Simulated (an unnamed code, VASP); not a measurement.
# B27P26C (C_P): VASP beside the unnamed code

Aim: how closely do two programs agree when they are given the same cell, functional and k mesh? The cell is taken from a series of runs on this material, whose earlier steps may have relaxed, scaled, displaced or heated it; both programs get it as it stands.

Method: plane waves, with VASP 6.6.1 beside it; r2SCAN, in the unnamed code.

**1. Starting point**

The cell holds 54 atoms: 27 B, 26 P and 1 C. Its edges and angles: a = 9.623 Å, b = 9.623 Å, c = 9.623 Å, α = 60.0°, β = 60.0°, γ = 60.0°. It derives from BP (BP (F-43m)). Nearest the centre at fractional (0.250, 0.583, 0.583): C54 at 0.02 Å, B18 at 1.72 Å, B17 at 1.73 Å, B9 at 1.73 Å, B15 at 1.73 Å, P49 at 3.16 Å, P31 at 3.16 Å, P52 at 3.16 Å.

Coordinates:

```xyz
54
Lattice="0.0000 6.8046 6.8046 6.8046 0.0000 6.8046 6.8046 6.8046 0.0000" Properties=species:S:1:pos:R:3 pbc="T T T"
B     6.8008    0.0037    6.8036
B     9.0729    2.2749    6.8054
B    11.3339    4.5355    6.8055
B     2.2687    0.0059    2.2696
B     4.5336    2.2706    2.2656
B     6.7976    4.5348    2.2692
B     4.5297    0.0062    4.5305
B     6.7974    2.2743    4.5300
B     8.9346    4.6724    4.6666
B     6.8035    2.2713    9.0711
B     9.0736    4.5352    9.0672
B    11.3381    6.8053    9.0712
B     2.2693    2.2672    4.5304
B     4.5375    4.5344    4.5297
B     6.9376    6.6706    4.6674
B     4.5337    2.2713    6.8010
B     6.9380    4.6739    6.6651
B     8.9326    6.6692    6.6642
B     6.8012    4.5390   11.3391
B     9.0706    6.8079   11.3388
B    11.3380    9.0756   11.3411
B     2.2661    4.5386    6.8033
B     4.5381    6.8098    6.8049
B     6.7984    9.0712    6.8052
B     4.5335    4.5412    9.0711
B     6.7982    6.8102    9.0668
B     9.0676    9.0755    9.0711
P     3.4021    3.4092    3.4063
P     5.7001    5.6755    3.4363
P     7.9400    7.9175    3.4345
P     5.6997    3.4395    5.6725
P    10.1772    7.9176    5.6723
P     7.9397    3.4377    7.9149
P    10.1775    5.6755    7.9152
P    12.4723    7.9467    7.9436
P     3.4056    5.6768    5.6734
P     5.6973    7.9182    5.6757
P     7.9374   10.2097    5.6734
P     5.6972    5.6792    7.9157
P     7.9351    7.9186    7.9159
P    10.2070   10.2121    7.9438
P     7.9373    5.6769   10.2066
P    10.2070    7.9471   10.2089
P    12.4714   10.2114   10.2083
P     3.4012    7.9456    7.9424
P     5.6693   10.2142    7.9429
P     7.9375   12.4816    7.9456
P     5.6691    7.9464   10.2111
P     7.9350   10.2444   10.2411
P    10.1769   12.4843   10.2392
P     7.9373    7.9492   12.4782
P    10.1773   10.2423   12.4807
P    12.4695   12.4817   12.4781
C     7.9390    5.6830    5.6819
```

**2. The unnamed code: single point, r2SCAN**

The unnamed code runs on its PAW soft_1 files.

A single point takes one fixed geometry, so differences don't come from the geometry; what else differs is listed under the comparison.

Contents of input.yaml:

```yaml
crystal:
  checkpoint: "../q0_M1.relax.run"
  host: checkpoint
basis:
  ecutwfc: 500
  xc_grid: 2
hamiltonian:
  xc: r2scan
  pseudopotentials: { kind: paw, paw: { folder: soft_1 } }
kpoints:
  mp_grid: { grid: [2, 2, 2], shift: [0.5, 0.5, 0.5] }
magnetization:
  spin_polarized: true
  initial_magnetization: 1
  spin_locking: { lock_magnetization: hard }
scf:
  occupations: { method: fixed }
  max_iter: 100
output:
  forces: true
  eigenvalues: true
  charged_corrections:
    epsilon: 9.31
    static_epsilon: 9.42
    defect_position: [0.25, 0.583333, 0.583333]
  eigenstates: { localisation: true }
  populations: true
  efg: {}
checkpoint:
  read: "../q0_M1.relax.run"
  write: "../q0_M1.point.run"
  compress: false
  write_wavefunctions: false
  write_every: 100000
```

On the command line:

```sh
> dft run input.yaml --threads 4 --pin off --max-ram 7536MiB --backend cpu --events-out ev --progress --plain --runs-dir out
```

Numbers of over 12 decimals in the logs are rounded to 6 here.

What it wrote:

```text
Warning: This run holds its total moment fixed (magnetization.spin_locking.lock_magnetization: hard) and mixes its density by anderson or broyden (scf.mixing.algorithm, typed or taken by auto). Slabs with a fixed moment have converged under broyden above another state at the same moment, at the default mixing steps and at smaller ones, and under scf.lower_state_search: standard, light or off a state that such a mixer [...]
crystal.checkpoint: the structure is that of <dir>, a `relax` run, at its step 10: its result, under r2scan at a charge of 0 e; 54 atoms read, 0 with a starting moment; crystal.structure_sha256 for this input is
Engine: dft, aarch64-unknown-linux-gnu
Pseudopotentials: kind: paw
Pseudopotential: B, paw, valence charge 3, recommended cutoff 500 eV (meta_gga), soft_1/B.paw
Pseudopotential: P, paw, valence charge 5, recommended cutoff 500 eV (meta_gga), soft_1/P.paw
Pseudopotential: C, paw, valence charge 4, recommended cutoff 500 eV (meta_gga), soft_1/C.paw
Functional definition: r2SCAN
  parameter k0 = 0.174
  parameter k1 = 0.065
  parameter a1 = 4.9479
  exchange = r2scan_x(k0 = k0, k1 = k1, a1 = a1)
  correlation = r2scan_c
Crystal: 54 atoms, lattice volume = 630.129 Å³
Basis set: ecut = 500 eV, 16049 PW (Γ), exchange–correlation on 144×144×144 points (8 copies of the dense FFT grid, shifted against one another)
Bands: 162, of which v1, the nominal top of the filled ones, is band 108 counted from 1 (107 counted from 0)
Symmetry: 1 space group operations
Space group: P1 (ITA 1), of the structure as read, at distance tolerance 8.6e-5 Å
Magnetic group: BNS 1.1 (UNI 1), of the structure as read, at distance tolerance 8.6e-5 Å
k-points: 4 of 8 (time reversal used)
Non-local potential: B, projectors of the file, l = 0: 2, l = 1: 2, l = 2: 1
Non-local potential: P, projectors of the file, l = 0: 2, l = 1: 2, l = 2: 1
Non-local potential: C, projectors of the file, l = 0: 2, l = 1: 2, l = 2: 1
PAW form: soft (Blöchl's): semilocal exchange-correlation on the pseudo side does not see the compensation charge
PAW frozen core: B, regenerated for the run's functional (the file was generated under x = pbe(κ = 0.804, μ = 0.219515), c = pbe(β = 0.066725))
PAW frozen core: P, regenerated for the run's functional (the file was generated under x = pbe(κ = 0.804, μ = 0.219515), c = pbe(β = 0.066725))
PAW frozen core: C, regenerated for the run's functional (the file was generated under x = pbe(κ = 0.804, μ = 0.219515), c = pbe(β = 0.066725))
PAW one-centre angular grid: B, 302 points (default); XC on 223 of its mesh's 2233 points in the sphere
PAW one-centre angular grid: P, 302 points (default); XC on 160 Gauss nodes
PAW one-centre angular grid: C, 302 points (default); XC on 219 of its mesh's 2255 points in the sphere
Initial density: read from a saved state, or passed on in memory by an earlier SCF of this step, an earlier step, the calling program or the single point that the run made first
Stability of the state it starts from, as read at its close in the collinear treatment: not read, because the mixer in use, unlike msr1, does not test its closes by its own steps (another_mixer); its run was given moments
Starting moments: Σ|m| = 1 μB on 54 of 54 sites; this step starts from the density that it was given
Initial wavefunctions: those read from a saved state, or passed on in memory by an earlier step or the calling program
Functional: x = r2scan, c = r2scan; τ floored in thin density (d = 2e-4 eV/Å³)
SCF iter   1: F=—  HF=-24240.114442 eV  |F-HF|=—  |Δ(HF+E_count)|=         —  Δρ=3.24e-7 (↑2.87e-7 ↓3.24e-7)  dr2=1.67e-9  dr2_τ=3.75e-12  dr2_m=7.21e-12  M=1.000 μB ∫|m|=1.074 μB  β_m=1.20  ethr=2.49e-12  ⟨swp⟩=3.5  Hψ=3062  notcnv=0
preconditioner: auto → Resta (q_TF=auto, 2.281 Å⁻¹)  ε∞=4.7  [insulator: Δε(μ)=0.059 eV  Ē_g=11.343 eV  n_scr=136 (ndim 8)  ℏωp=21.7 eV  f_vac=0.000  ε∞_Penn≈4.7]
spin=Collinear: Resta preconditioning applied to the charge; magnetization (m = ρ↑ − ρ↓) channel mixes plain (no charge-response kernel on spin).
SCF iter   2: F=-24240.114442 eV  HF=-24240.114442 eV  |F-HF|=2.33e-10  |Δ(HF+E_count)|=  3.02e-10  Δρ=2.35e-7 (↑2.32e-7 ↓2.35e-7)  dr2=9.68e-10  dr2_τ=1.95e-12  dr2_m=3.65e-13  M=1.000 μB ∫|m|=1.074 μB  ethr=1.00e-12  ⟨swp⟩=1.0  Hψ=1328  notcnv=0
SCF 1 converged in 2 iterations: F = -24240.114442 eV  dr2 = 9.68e-10
[...]
atom  51  B  V_zz =    +0.135603   η = 0.8441   by run symmetry: allowed
            electrostatic potential = -325.578573 V   contact ρ = 485.098374 e/Å³   contact ρ_s (e/Å³): all electrons +0.002901, valence +0.016084
  atom  52  P  V_zz =    +1.055365   η = 0.5977   by run symmetry: allowed
            electrostatic potential = -1494.910142 V   contact ρ = 16084.645920 e/Å³   contact ρ_s (e/Å³): all electrons +0.004875, valence +0.002405
  atom  53  B  V_zz =    +0.140291   η = 0.6862   by run symmetry: allowed
            electrostatic potential = -325.359416 V   contact ρ = 485.072717 e/Å³   contact ρ_s (e/Å³): all electrons +0.002851, valence +0.014954
  atom  54  P  V_zz =    +0.292445   η = 0.3447   by run symmetry: allowed
            electrostatic potential = -1494.803961 V   contact ρ = 16084.311660 e/Å³   contact ρ_s (e/Å³): all electrons -0.000456, valence -0.001991
--- Band table (eV; the first three rows and the last of 8) ---
  k-point 0 ↑: bands = [... 104 lower, 7.9409, 8.0602, 8.8782, 8.9054, 10.9033, 10.9087, 10.9202, 11.2233, ... 50 higher]
  k-point 1 ↑: bands = [... 104 lower, 7.6919, 7.9182, 8.3185, 8.5700, 10.8312, 11.6678, 11.7889, 11.7960, ... 50 higher]
  k-point 2 ↑: bands = [... 104 lower, 7.6942, 7.9131, 8.3155, 8.5635, 10.8267, 11.6694, 11.7863, 11.7956, ... 50 higher]
  k-point 3 ↓: bands = [... 104 lower, 7.7366, 7.9549, 8.3252, 8.6082, 10.8394, 11.6983, 11.8086, 11.8141, ... 50 higher]
--- Löwdin populations: 54 sites ---
  site symbol       q [e]    m [muB]
     0      B      3.6267     0.0159
     1      P      4.2924     0.0177
     2      B      3.6250     0.0227
     3      P      4.3359     0.0134
     4      B      3.6253     0.0217
     5      P      4.3348     0.0165
     6      B      3.6254     0.0223
     7      P      4.3368     0.0132
     8      B      3.6267     0.0174
     9      C      4.2850     0.0388
    10      B      3.6262     0.0211
    11      P      4.3379     0.0167
    12      B      3.6256     0.0212
    13      P      4.3351     0.0177
    14      B      3.6262     0.0209
    15      P      4.3373     0.0181
    16      B      3.3782     0.0265
    17      P      4.2970     0.0089
    18      B      3.6163     0.0183
    19      P      4.2987     0.0119
    20      B      3.6261     0.0199
    21      P      4.3350     0.0174
    22      B      3.6151     0.0200
    23      P      4.2986     0.0121
[...]
46      B      3.6253     0.0216
    47      P      4.3344     0.0150
    48      B      3.6164     0.0189
    49      P      4.2987     0.0116
    50      B      3.6257     0.0209
    51      P      4.3345     0.0152
    52      B      3.6155     0.0201
    53      P      4.2987     0.0114
  spilling = 0.007945 (of n_electrons = 215.000000)
```

Run time: 53 s. Hardware: 4 threads of Arm Neoverse V1, shared host; peak memory 3 GiB.

**3. VASP: single point, r2SCAN**

The same cell, functional and mesh now go to VASP, with its own data sets.

Lines of VASP's logs that name or quote its potential files are left out.

Contents of INCAR:

```
SYSTEM = B27P26C
PREC = Accurate
ENCUT = 580
EDIFF = 1E-06
NELM = 200
ISMEAR = 0
SIGMA = 0.01
LREAL = Auto
ALGO = Normal
METAGGA = R2SCAN
LASPH = .TRUE.
NBANDS = 152
ISPIN = 2
MAGMOM = 0.01 0.01 0.01 0.01 0.01 0.01 0.01 0.01 0.01 0.01 0.01 0.01 0.01 0.01 0.01 0.01 0.01 0.01 0.01 0.01 0.01 0.01 0.01 0.01 0.01 0.01 0.01 0.01 0.01 0.01 0.01 0.01 0.01 0.01 0.01 0.01 0.01 0.01 0.01 0.01 0.01 0.01 0.01 0.01 0.01 0.01 0.01 0.01 0.01 0.01 0.01 0.01 0.01 0.02
LORBIT = 11
LWAVE = .FALSE.
LCHARG = .FALSE.
ISIF = 2
ISYM = 0
NUPDOWN = 1
GGA_COMPAT = .FALSE.
LMIXTAU = .TRUE.
KPAR = 4
```

Contents of POSCAR:

```
B27P26C
1.0
    0.0000000000      6.8045562257      6.8045562257
    6.8045562257      0.0000000000      6.8045562257
    6.8045562257      6.8045562257      0.0000000000
B P C
27 26 1
Direct
    0.0004744529      0.9993831609      0.0000625401
    0.0005373453      0.9995827866      0.3337772296
    0.0005233156      0.9996185551      0.6660113412
    0.0004988925      0.3330465722      0.0003632209
    0.0001949643      0.3327644335      0.3334979272
    0.0004732877      0.3330059755      0.6659676879
    0.0005140611      0.6652896203      0.0003965325
    0.0005112434      0.6652172008      0.3337268495
    0.0297206206      0.6560887978      0.6569363141
    0.3335204720      0.9995709254      0.0002748158
    0.3327728515      0.9997410732      0.3337183394
    0.3334834358      0.9996269822      0.6666300647
    0.3327319368      0.3330505519      0.0004495473
    0.3326119993      0.3330802680      0.3337577177
    0.3233423467      0.3625817456      0.6569692109
    0.3335008095      0.6659813150      0.0002891610
    0.3233830632      0.6561261423      0.3634888463
    0.3233681498      0.6560019959      0.6567345973
    0.6669708455      0.9994244205      0.0000803787
    0.6669114686      0.9994377090      0.3335763000
    0.6671023027      0.9995964189      0.6666471895
    0.6668934158      0.3329283799      0.0001031795
    0.6669539677      0.3331018506      0.3338235815
    0.6670455514      0.3330423958      0.6660594197
    0.6671077724      0.6659813502      0.0002637666
    0.6671120129      0.6653523716      0.3337154699
    0.6671278336      0.6659616997      0.6666162443
    0.2508179330      0.2497690613      0.2502031200
    0.2506961341      0.2543078618      0.5833782104
    0.2507189034      0.2540178629      0.9128448842
    0.2507309411      0.5829002392      0.2547369896
    0.2507659665      0.5828397728      0.9128060870
    0.2507827323      0.9123963933      0.2544207645
    0.2507996320      0.9124202440      0.5832699400
    0.2511635298      0.9162367053      0.9166933191
    0.5837726797      0.2499956160      0.2504974680
    0.5802452989      0.2538598339      0.5834217169
    0.5838468513      0.2499126116      0.9165670435
    0.5803187371      0.5829683731      0.2542940079
    0.5804448653      0.5828734659      0.5832719575
    0.5840852184      0.5833357944      0.9166897173
    0.5838893854      0.9160817484      0.2503910614
    0.5840881806      0.9162151275      0.5838158125
    0.5840487303      0.9161732913      0.9166283528
    0.9175292072      0.2496861805      0.2501602180
    0.9176100466      0.2496886606      0.5834664681
    0.9177538471      0.2499377034      0.9165537670
    0.9176477215      0.5829725629      0.2501555946
    0.9222147034      0.5828174234      0.5833104291
    0.9219291633      0.5828332751      0.9127702620
    0.9177733505      0.9160206695      0.2504511593
    0.9218567022      0.9123049307      0.5833490530
    0.9177914220      0.9160005142      0.9165184267
    0.2517363877      0.5832827229      0.5834332033
```

Contents of KPOINTS:

```
Points of the shifted mesh
8
Reciprocal
 0.2500000000  0.2500000000  0.2500000000 1
 0.2500000000  0.2500000000  0.7500000000 1
 0.2500000000  0.7500000000  0.2500000000 1
 0.2500000000  0.7500000000  0.7500000000 1
 0.7500000000  0.2500000000  0.2500000000 1
 0.7500000000  0.2500000000  0.7500000000 1
 0.7500000000  0.7500000000  0.2500000000 1
 0.7500000000  0.7500000000  0.7500000000 1
```

Potentials, in the order of the species: B, P and C (PBE family, release 64).

On the command line:

```sh
> mpirun -np 8 vasp_std
```

What it wrote:

```text
[banner, memory and clock lines left out]
running    8 mpi-ranks, on    1 nodes
[...]
|                                                                             |
|           W    W    AA    RRRRR   N    N  II  N    N   GGGG   !!!           |
|           W    W   A  A   R    R  NN   N  II  NN   N  G    G  !!!           |
|           W    W  A    A  R    R  N N  N  II  N N  N  G       !!!           |
|           W WW W  AAAAAA  RRRRR   N  N N  II  N  N N  G  GGG   !            |
|           WW  WW  A    A  R   R   N   NN  II  N   NN  G    G                |
|           W    W  A    A  R    R  N    N  II  N    N   GGGG   !!!           |
|                                                                             |
|     For optimal performance we recommend to set                             |
|       NCORE = 2 up to number-of-cores-per-socket                            |
|     NCORE specifies how many cores store one orbital (NPAR=cpu/NCORE).      |
|     This setting can greatly improve the performance of VASP for DFT.       |
[...]
|                                                                             |
|     You enforced a specific xc type in the INCAR file but a different       |
|     [... a line on the potential file left out ...]
|     I HOPE YOU KNOW WHAT YOU ARE DOING!                                     |
|                                                                             |

 LDA part: xc-table for (None), standard interpolation
 POSCAR, INCAR and KPOINTS ok, starting setup
[...]
entering main loop
       N       E                     dE             d eps       ncg     rms          rms(c)
DAV:   1     0.610432767529E+03    0.61043E+03   -0.10410E+05  4864   0.142E+03
DAV:   2    -0.444084874773E+03   -0.10545E+04   -0.99315E+03  5888   0.236E+02
DAV:   3    -0.514140726405E+03   -0.70056E+02   -0.68962E+02  6080   0.559E+01
DAV:   4    -0.515639946169E+03   -0.14992E+01   -0.14873E+01  6104   0.866E+00
[...]
DAV:  16    -0.465508702569E+03   -0.17267E-03   -0.18392E-04  5376   0.449E-02    0.159E-02
DAV:  17    -0.465508697050E+03    0.55194E-05   -0.54161E-05  5352   0.228E-02    0.122E-02
DAV:  18    -0.465508697876E+03   -0.82617E-06   -0.26658E-06  5000   0.503E-03
   1 F= -.46550870E+03 E0= -.46550864E+03  d E =-.111691E-03  mag=     1.0000
```

Parts of OUTCAR (step 3):

```text
  FREE ENERGIE OF THE ION-ELECTRON SYSTEM (eV)
  ---------------------------------------------------
  free  energy   TOTEN  =      -465.5086978759 eV

  energy  without entropy=     -465.5085861853  energy(sigma->0) =     -465.50864203

 magnetization (x)
# of ion       s       p       d       tot
------------------------------------------
    1        0.001   0.010   0.000   0.010
    2        0.001   0.015   0.000   0.016
    3        0.001   0.014   0.000   0.015
    4        0.001   0.015   0.000   0.016
    5        0.001   0.012   0.000   0.012
    6        0.001   0.014   0.000   0.014
    7        0.001   0.014   0.000   0.015
    8        0.001   0.013   0.000   0.014
    9        0.001   0.017   0.000   0.018
   10        0.001   0.012   0.000   0.012
   11        0.001   0.013   0.000   0.013
   12        0.001   0.012   0.000   0.013
   13        0.001   0.013   0.000   0.013
[...]
--------------------------------------------------
tot          0.024   0.652   0.000   0.676

[... 1 further part left out ...]
```

The PAW data sets were made with PBE, which is usual practice but a small mismatch for other functionals.

**4. Side by side**

Known differences besides the potentials themselves: VASP starts from the moments at which the unnamed code ended; VASP keeps PBE cores, the unnamed code makes them for the functional; fixed occupations in the unnamed code, narrow Gaussian smearing in VASP; the cutoff is 500 eV in the unnamed code and 580 eV in VASP (PREC = Accurate, projectors in real space). Total energies have different zeros and are not compared.

Compared:

| quantity | unnamed code | VASP | difference |
| --- | --- | --- | --- |
| total moment, fixed by the input (μB) | 1.00 | 1.00 | 0.00 |

The largest component of a force difference here is 53 meV/Å.

**5. Summary of results**

| Quantity | Value |
| --- | --- |
| r.m.s. force difference (single point, r2SCAN) | 16 meV/Å |

The r.m.s. force difference is 16 meV/Å (single point, r2SCAN), beyond the 12 meV/Å picked in this series as the mark of a large difference. What causes the difference of the single point, r2SCAN pair stays open here. How closely two codes agree says nothing of how well the functional describes the real material.

[Lines on the potential files, build, host, timing and source positions are cut from VASP's logs without a mark.]

[Logs are printed without paths, hosts, clocks, repeated set-up lines and the standing remarks that a program may print on its own settings, such as how far it seeks lower states.]

[Hosts, paths, dates, database ids (printed as entryN), source tags and the programs' standing remarks are cut or masked in the printed files.]

[VASP runs that did not converge can be left out without a line of their own.]
